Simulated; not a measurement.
# GdTlTe2 (R-3m): reference runs, part 2 of 3

### 3 Single point, PBE, collinear spin, ferromagnetic start (atoms moved at random, drawn with an rms of 0.05 Å)

input.yaml

```yaml
crystal:
  lattice:
    - [2.2461994078, 1.2968438328, 8.1286502263]
    - [-2.2461994078, 1.2968438328, 8.1286502263]
    - [0.0, -2.5936876655, 8.1286502263]
  atoms:
    - { symbol: Tl, position: [0.503912, 0.503576, 0.492066] }
    - { symbol: Gd, position: [0.003067, -0.015261, 0.007176], spin: 7.0 }
    - { symbol: Te, position: [0.266932, 0.258959, 0.259983] }
    - { symbol: Te, position: [0.745706, 0.740888, 0.728496] }
hamiltonian:
  xc: pbe
  pseudopotentials: { kind: paw }
magnetization:
  spin_polarized: true
kpoints:
  mp_grid: { grid: [7, 7, 7] }
scf:
  occupations: { method: fermi_dirac, width: 0.05 }
output:
  forces: true
  stress: true
  eigenvalues: true
  write_density: true
  write_potential: true
  elf: true
  volumetric_format: npy
```

Potentials or basis: built-in PAW.

Command:

```bash
> dft run input.yaml --threads 2 --pin off --max-ram 5120MiB --backend cpu --events-out ev --progress --plain --runs-dir out
```

Log:

```text
Warning: RAYON_NUM_THREADS=2 ignored (pool sized by the plan → 2); use --threads N
basis.fft_grid_basis auto: the FFT boxes are laid along the combinations [[1, -1, 0], [0, 1, 0], [0, -1, 1]] of the cell's own vectors, 4.492, 8.532 and 4.492 Å long. The dense box has 32×60×32 points. Along the cell's own vectors, as sized, it would have 60×60×60, 3.52 times as many. basis.fft_grid_basis: typed keeps the cell's own vectors: state it where this run's energies or levels are differenced outside the engine with another run's, or held beside a run that keeps those vectors. Those combinations have planes normal to reciprocal vector 3, as the cell's own vectors have. Each planar average written beside output.write_density, output.write_potential has a row for each plane of the box: 32. The volumetric files lie along those combinations, not along the cell's own vectors: a cube or XSF file states them, and fields.json those of NumPy files.
Engine: dft, aarch64-unknown-linux-gnu
Pseudopotentials: kind: paw
Pseudopotential: Tl, paw, valence charge 13, recommended cutoff 420 eV (normal), Tl.paw
Pseudopotential: Gd, paw, valence charge 18, recommended cutoff 420 eV (normal), Gd.paw
Pseudopotential: Te, paw, valence charge 16, recommended cutoff 420 eV (normal), Te.paw
Functional definition: PBE
  parameter kappa = 0.804
  parameter beta = 0.06672455060314922
  exchange = pbe_x(kappa = kappa, mu = beta*pi^2/3)
  correlation = pbe_c(beta = beta)
Crystal: 4 atoms, lattice volume = 142.071 Å³
Basis set: ecut = 420 eV, 2799 PW (Γ), FFT grids on a1−a2, a2, −a2+a3, exchange–correlation on 64×120×64 points (8 copies of the dense FFT grid, shifted against one another)
Bands: 42, of which v1, the nominal top of the filled ones, is band 32 counted from 1 (31 counted from 0)
Symmetry: 1 space group operations
Space group: P1 (ITA 1), of the structure as read, at distance tolerance 5.2e-5 Å
Magnetic group: BNS 1.1 (UNI 1), of the structure as read, at distance tolerance 5.2e-5 Å
k-points: 172 of 343 (time reversal used)
Non-local potential: Tl, projectors of the file, l = 0: 2, l = 1: 2, l = 2: 2, l = 3: 1
Non-local potential: Gd, projectors of the file, l = 0: 3, l = 1: 2, l = 2: 2, l = 3: 3
Non-local potential: Te, projectors of the file, l = 0: 2, l = 1: 2, l = 2: 2, l = 3: 2
PAW form: soft (Blöchl's): semilocal exchange-correlation on the pseudo side does not see the compensation charge
PAW one-centre angular grid: Tl, 590 points (default); XC on 64 Gauss nodes
PAW one-centre angular grid: Gd, 590 points (default); XC on 64 Gauss nodes
PAW one-centre angular grid: Te, 590 points (default); XC on 64 Gauss nodes
Initial density: superposition of atomic densities (chi_scale 0.1, normalization cell, long waves kept (reshape's long-wave potential 0.12 eV rms))
Starting moments: Σ|m| = 7 μB on 1 of 4 sites
Initial wavefunctions: pseudopotential atomic-orbital guess
Functional: x = pbe(κ = 0.804, μ = 0.2195149727645171), c = pbe(β = 0.06672455060314922)
SCF iter   1: F=—  HF=-34742.302002 eV  |F-HF|=—  |Δ(HF+E_count)|=         —  Δρ=1.92e-2 (↑1.92e-2 ↓1.59e-2)  dr2=9.86e0  dr2_m=5.23e-2  M=6.826 μB ∫|m|=6.944 μB  β_m=0.30  ethr=3.10e-3  ⟨swp⟩=6.7  Hψ=55122  notcnv=0
Mixer restart at iter 1: flushing history
preconditioner: auto → Resta (q_TF=auto, 2.382 Å⁻¹)  ε∞=7.0  [insulator: Δε(μ)=0.168 eV  Ē_g=7.551 eV  σ=0.050 eV  W_gap=0.52  n_scr=30 (ndim 8)  ℏωp=18.4 eV  f_vac=0.011  D(μ)=2.16/eV (n_scr^D=10)  ε∞_Penn≈7.0]
spin=Collinear: Resta preconditioning applied to the charge; magnetization (m = ρ↑ − ρ↓) channel mixes plain (no charge-response kernel on spin).
SCF iter   2: F=—  HF=-34741.145993 eV  |F-HF|=—  |Δ(HF+E_count)|=    1.16e0  Δρ=1.21e-2 (↑1.08e-2 ↓1.21e-2)  dr2=3.59e0  dr2_m=4.23e-2  M=6.866 μB ∫|m|=6.941 μB  β_m=0.47  ethr=3.10e-3  ⟨swp⟩=3.0  Hψ=23307  notcnv=0  defer=427
preconditioner: auto → Kerker (q_TF=auto, 2.382 Å⁻¹)  [metal: Δε(μ)=0.062 eV  Ē_g=7.932 eV  σ=0.050 eV  W_gap=0.29  n_scr=30 (ndim 8)  ℏωp=18.4 eV  f_vac=0.011  D(μ)=1.52/eV (n_scr^D=2)]
spin=Collinear: Kerker preconditioning applied to the charge; magnetization (m = ρ↑ − ρ↓) channel mixes plain (no charge-response kernel on spin).
SCF iter   3: F=—  HF=-34740.603319 eV  |F-HF|=—  |Δ(HF+E_count)|=   5.43e-1  Δρ=6.62e-3 (↑5.70e-3 ↓6.62e-3)  dr2=5.01e-1  dr2_m=2.68e-2  M=6.922 μB ∫|m|=6.958 μB  β_m=0.51  ethr=3.10e-3  ⟨swp⟩=3.0  Hψ=23331  notcnv=0  defer=403
SCF iter   4: F=—  HF=-34740.558298 eV  |F-HF|=—  |Δ(HF+E_count)|=   4.50e-2  Δρ=5.97e-3 (↑2.21e-3 ↓5.97e-3)  dr2=1.33e-1  dr2_m=1.06e-2  M=6.980 μB ∫|m|=7.005 μB  β_m=0.73  ethr=7.95e-4  ⟨swp⟩=3.2  Hψ=22190  notcnv=0  defer=398
SCF iter   5: F=—  HF=-34740.603998 eV  |F-HF|=—  |Δ(HF+E_count)|=   4.57e-2  Δρ=1.76e-3 (↑8.36e-4 ↓1.76e-3)  dr2=1.77e-2  dr2_m=7.29e-4  M=6.989 μB ∫|m|=7.054 μB  β_m=0.78  ethr=2.12e-4  ⟨swp⟩=3.1  Hψ=31357  notcnv=0  defer=390
SCF iter   6: F=—  HF=-34740.602351 eV  |F-HF|=—  |Δ(HF+E_count)|=   1.65e-3  Δρ=4.49e-4 (↑3.44e-4 ↓4.49e-4)  dr2=1.67e-3  dr2_m=2.98e-5  M=6.989 μB ∫|m|=7.068 μB  β_m=0.89  ethr=2.82e-5  ⟨swp⟩=2.3  Hψ=30070  notcnv=0  defer=385
SCF iter   7: F=—  HF=-34740.603615 eV  |F-HF|=—  |Δ(HF+E_count)|=   1.26e-3  Δρ=1.72e-4 (↑1.66e-4 ↓1.72e-4)  dr2=4.44e-4  dr2_m=1.23e-6  M=6.988 μB ∫|m|=7.061 μB  β_m=0.95  ethr=2.65e-6  ⟨swp⟩=2.0  Hψ=25750  notcnv=0  defer=385
SCF iter   8: F=—  HF=-34740.603752 eV  |F-HF|=—  |Δ(HF+E_count)|=   1.38e-4  Δρ=6.78e-5 (↑6.78e-5 ↓6.69e-5)  dr2=8.25e-5  dr2_m=7.05e-8  M=6.988 μB ∫|m|=7.059 μB  β_m=0.97  ethr=7.05e-7  ⟨swp⟩=2.5  Hψ=22058  notcnv=0  defer=385
SCF iter   9: F=—  HF=-34740.603786 eV  |F-HF|=—  |Δ(HF+E_count)|=   3.34e-5  Δρ=3.92e-5 (↑2.84e-5 ↓3.92e-5)  dr2=2.07e-5  dr2_m=1.58e-7  M=6.988 μB ∫|m|=7.060 μB  β_m=0.99  ethr=1.31e-7  ⟨swp⟩=2.5  Hψ=22480  notcnv=0  defer=385
SCF iter  10: F=—  HF=-34740.603789 eV  |F-HF|=—  |Δ(HF+E_count)|=   3.54e-6  Δρ=1.34e-5 (↑1.30e-5 ↓1.34e-5)  dr2=2.11e-6  dr2_m=3.34e-9  M=6.988 μB ∫|m|=7.059 μB  β_m=0.91  ethr=3.29e-8  ⟨swp⟩=2.0  Hψ=22161  notcnv=0  defer=385
SCF iter  11: F=—  HF=-34740.603789 eV  |F-HF|=—  |Δ(HF+E_count)|=   4.46e-7  Δρ=6.06e-6 (↑5.78e-6 ↓6.06e-6)  dr2=3.40e-7  dr2_m=2.00e-8  M=6.988 μB ∫|m|=7.059 μB  β_m=0.95  ethr=3.35e-9  ⟨swp⟩=2.0  Hψ=25621  notcnv=0  defer=385
SCF iter  12: F=—  HF=-34740.603789 eV  |F-HF|=—  |Δ(HF+E_count)|=   1.00e-7  Δρ=1.41e-6 (↑1.41e-6 ↓1.37e-6)  dr2=5.39e-8  dr2_m=4.65e-11  M=6.988 μB ∫|m|=7.059 μB  β_m=0.98  ethr=5.40e-10  ⟨swp⟩=2.0  Hψ=19579  notcnv=0  defer=385
SCF iter  13: F=-34740.603789 eV  HF=-34740.603789 eV  |F-HF|=9.33e-9  |Δ(HF+E_count)|=   2.44e-9  Δρ=9.28e-7 (↑9.28e-7 ↓6.99e-7)  dr2=1.65e-8  dr2_m=1.14e-10  M=6.988 μB ∫|m|=7.059 μB  ethr=8.55e-11  ⟨swp⟩=15.1  Hψ=105826  notcnv=0
SCF 1 converged in 13 iterations: F = -34740.603789 eV  dr2 = 1.65e-8
SCF converged after 13 iterations
Magnetization: 6.9881 μB (34.9940 up, 28.0060 down)
Absolute magnetization: 7.0601 μB (∫|ρ↑−ρ↓|, with the PAW one-centre terms)
Spin contamination: 0.0177 ħ² per cell (⟨S²⟩ above its minimum at these occupations)
Per-site moments (μB) at R_I (Å): [(-0.0038461958677040065, 1.4294131778824226), (6.914471580072139, 1.2650389440158172), (-0.010137595036310145, 1.2650389440158172), (-0.008125138960796235, 1.2752114020528973)]
Free energy (F): -34740.603789 eV
Harris-Foulkes:  -34740.603789 eV  (|F-HF|=9.33e-9)
Internal energy: -34740.601382 eV  (E = F + TS)
E sigma→0 (E₀):  -34740.602586 eV
Entropy (-TS):   -0.002407 eV (-0.602 meV/atom)
Fermi energy:    8.604076 eV
--- Per-component energies (eV) ---
  E_band       = -624.846937
  E_kinetic    = 1093.307699
  E_local      = -6333.928161  (includes V_loc(G=0)·N_el)
  E_nonlocal   = -9.679364
  E_hartree    = 3182.852640
  E_xc         = -712.563097
  E_vxc        = -603.001896  (∫ρ·V_xc dr)
  E_paw        = -25938.982149  (= ΣΔE_a)
  E_vpaw       = -1137.252139  (= ΣTr[D̂ρ^β])
  E_aug_tail   = -0.000361  (compensation charges beyond the density's cutoff)
  E_ewald      = -6021.608587
  E_smearing   = -0.002407  (= −TS)
  E_closure    = 0.000000  (closes the sum)
  Σ components = -34740.603789   (vs F -34740.603789, Δ=0.00e0)
--- Forces (eV/Å), atoms counted from 1 ---
  atom   1  Tl     0.01265361    -0.00792450    -0.06427793
  atom   2  Gd    -0.09245498     0.20694465     0.30048978
  atom   3  Te     0.04103054    -0.05226601    -0.17485664
  atom   4  Te     0.03877198    -0.14675633    -0.06124045
  max |Σ_I F_I| component: 1.15e-4 eV/Å
--- Stress (GPa, compression-positive) ---
        0.406658      -0.021977      -0.024246
       -0.021977       0.425707      -0.096412
       -0.024246      -0.096412       0.484420
  P = ⅓ Tr σ = 0.4389 GPa (4.389 kbar)
--- Band table (eV; the first three rows and the last of 344) ---
  k-point 0 ↑: bands = ["-36.8257", "-27.6183", "-27.6179", "-27.6135", "-27.6002", "-27.5998", "-27.5284", "-27.5273", "-27.5249", "-27.5091", "-27.5080", "-14.2748", "-14.2094", "-14.2072", "-2.7069", "-2.5951", "-2.5949", "-2.5465", "-2.5459", "-2.5054", "-1.8758", "2.3423", "3.7669", "3.7695", "3.7706", "3.7849", "3.7855", "3.7923", "3.8124", "6.4619", "6.4715", "6.4877", "7.1928", "7.9680", "7.9756", "10.1577", "10.1635", "10.4197", "11.4224", "12.3963", "12.4062", "12.4973"]
  k-point 1 ↑: bands = ["-36.8254", "-27.6183", "-27.6178", "-27.6134", "-27.6000", "-27.5998", "-27.5284", "-27.5272", "-27.5249", "-27.5091", "-27.5078", "-14.2709", "-14.2226", "-14.2124", "-2.6518", "-2.6060", "-2.5855", "-2.5649", "-2.5477", "-2.4435", "-1.8231", "2.4823", "3.7685", "3.7726", "3.7741", "3.7824", "3.7848", "3.8020", "3.8064", "5.8854", "6.2083", "6.4975", "7.4610", "7.6936", "7.7072", "10.0439", "10.5300", "10.7466", "11.0627", "11.6804", "11.7419", "13.2657"]
  k-point 2 ↑: bands = ["-36.8246", "-27.6183", "-27.6177", "-27.6132", "-27.5999", "-27.5996", "-27.5284", "-27.5272", "-27.5247", "-27.5090", "-27.5075", "-14.2640", "-14.2546", "-14.2194", "-2.7094", "-2.5829", "-2.5671", "-2.5535", "-2.5475", "-2.1801", "-1.7194", "2.7496", "3.7722", "3.7743", "3.7771", "3.7861", "3.7909", "3.7973", "3.8163", "5.4043", "5.5838", "6.4772", "6.8024", "7.3617", "7.5626", "9.7502", "10.8492", "11.0334", "11.2392", "11.4117", "11.9296", "13.0338"]
  k-point 171 ↓: bands = ["-33.7716", "-27.6202", "-27.6195", "-27.6148", "-27.6029", "-27.6022", "-27.5298", "-27.5287", "-27.5258", "-27.5113", "-27.5102", "-12.1009", "-12.0434", "-12.0097", "-2.7533", "-2.5905", "-2.5631", "-2.5381", "-2.5338", "-1.9345", "-1.5591", "2.8688", "4.8658", "5.9450", "6.2394", "6.5274", "7.1215", "7.3858", "8.9178", "8.9361", "8.9434", "8.9641", "8.9658", "9.0635", "9.1186", "9.9897", "10.8160", "11.2412", "11.6265", "12.2536", "12.3152", "13.3185"]
```

It took 4.3 min on 2 threads of Arm Neoverse V1, shared host; peak memory 1.4 GiB.

What came out:

| Item | Value |
| --- | --- |
| Free energy | -34740.6038 eV |
| Pressure | 0.4 GPa |
| Largest force | 0.376 eV/Å |
| Band gap on the k mesh | none (metal or under the smearing width) |
| Net moment | 6.99 μB per cell |
| Absolute moment | 7.06 μB per cell |
| Site moments | Tl -0.00; Gd +6.91; Te -0.01 μB |

Forces in eV/Å, atoms in the order of the input:
```
Tl   0.013 -0.008 -0.064
Gd  -0.092  0.207  0.300
Te   0.041 -0.052 -0.175
Te   0.039 -0.147 -0.061
```

Stress tensor (GPa, compression positive):
```
 0.41 -0.02 -0.02
-0.02  0.43 -0.10
-0.02 -0.10  0.48
```

Levels at points of the mesh, in eV from the Fermi level:
Spin up:
```
           k point  band 33  band 34  band 35  band 36  band 37  band 38
(0.00, 0.00, 0.00)    -1.41    -0.64    -0.63     1.55     1.56     1.82
```
Spin down:
```tsv
k point	band 26	band 27	band 28	band 29	band 30	band 31
(0.00, 0.00, 0.00)	-1.64	-0.94	-0.93	0.30	0.36	0.36
```

Caveat: a cell with one magnetic atom can't hold antiferromagnetic order, which such compounds often take; without U or exact exchange the f levels are misplaced, which can shift volumes. The run has no spin-orbit coupling, so splittings on Gd, Te, Tl are missing.

### 4 Single point, PBE, collinear spin, ferromagnetic start, 33.39 Å³/atom (volume scaled by 0.94)

input.yaml

```yaml
crystal:
  lattice:
    - [2.2003457373, 1.2703702038, 7.9627128443]
    - [-2.2003457373, 1.2703702038, 7.9627128443]
    - [0.0, -2.5407404075, 7.9627128443]
  atoms:
    - { symbol: Tl, position: [0.5, 0.5, 0.5] }
    - { symbol: Gd, position: [0.0, 0.0, 0.0], spin: 7.0 }
    - { symbol: Te, position: [0.2615919, 0.2615919, 0.2615919] }
    - { symbol: Te, position: [0.7384081, 0.7384081, 0.7384081] }
hamiltonian:
  xc: pbe
  pseudopotentials: { kind: paw }
magnetization:
  spin_polarized: true
kpoints:
  mp_grid: { grid: [7, 7, 7] }
scf:
  occupations: { method: fermi_dirac, width: 0.05 }
output:
  forces: true
  stress: true
  eigenvalues: true
  write_density: true
  write_potential: true
  elf: true
  volumetric_format: npy
```

Command:

```bash
> dft run input.yaml --threads 2 --pin off --max-ram 5120MiB --backend cpu --events-out ev --progress --plain --runs-dir out
```

It took 36 s on 2 threads of Arm Neoverse V1, shared host; peak memory 0.66 GiB.

Results (log left out):

* Free energy: -34740.5337 eV
* Pressure: 3.0 GPa
* Largest force: 0.290 eV/Å
* Band gap on the k mesh: none (metal or under the smearing width)
* Net moment: 6.99 μB per cell
* Absolute moment: 7.06 μB per cell
* Site moments: Tl -0.00; Gd +6.92; Te -0.01 μB

Caveat: a cell with one magnetic atom can't hold antiferromagnetic order, which such compounds often take; without U or exact exchange the f levels are misplaced, which can shift volumes.

(Part 2 of 3 ends here.)
